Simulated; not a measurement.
# NiB2Mo2: do energies and stresses tell the same story?

Level of theory: DFT PBE, scalar-relativistic, plane waves, PAW.

Plane waves to 420 eV, a k mesh through Γ of 14×14×14 on the computed 5-atom cell and Gaussian smearing (0.10 eV); no spin polarisation.

Relaxed cell: Immm, a = 3.189 Å, b = 4.567 Å, c = 7.113 Å, α = 90.00°, β = 90.00°, γ = 90.00°, 5 atoms in the primitive cell. Whether it is the stable form of this composition wasn't checked.

Energies at zero smearing and pressures from the stress tensor, at volumes with shape and atoms relaxed:
| V (Å³/atom) | E − E(first) (meV/atom) | P (GPa) |
| --- | --- | --- |
| 9.740 | 0.00 | 20.98 |
| 10.050 | -29.38 | 9.63 |
| 10.361 | -38.46 | 0.01 |
| 10.672 | -30.32 | -8.15 |
| 10.983 | -7.61 | -15.04 |

**Question.** Check P = −dE/dV between neighbouring volumes, and get the bulk modulus from the pressures alone.

**Answer.** With 1 eV/Å³ = 160.2 GPa:
```tsv
middle V (Å³/atom)	−ΔE/ΔV (GPa)	mean P (GPa)
9.895	15.146	15.308
10.206	4.680	4.819
10.517	-4.199	-4.074
10.827	-11.706	-11.596
```

The two differ by 0.16 GPa at most. The mean of two end pressures misses the average over a step by about ΔV² P″/12, up to 0.16 GPa here; with that taken off 0.01 GPa remains. Around V = 10.361 Å³/atom, the two neighbours give B = −V ΔP/ΔV = 10.361 × 17.79 / 0.622 = 296.4 GPa, against B0 = 294.9 GPa from the Birch–Murnaghan fit of the energies.

Spin polarisation was left out, and a magnetic state may lie lower.

A ferromagnetic start lost its moments in a first run, so spin was left out; other magnetic orders weren't tried.

Wall times with 5 atoms in the input, where recorded: PBE single point, 2.6 min; PBE fixed-volume relaxation (4 runs), 3.2 to 4.1 min each; PBE cell relaxation, 4.7 min. They ran on one thread (processor not recorded). The times give a sense of scale, and aren't a controlled comparison. The program was a development build.
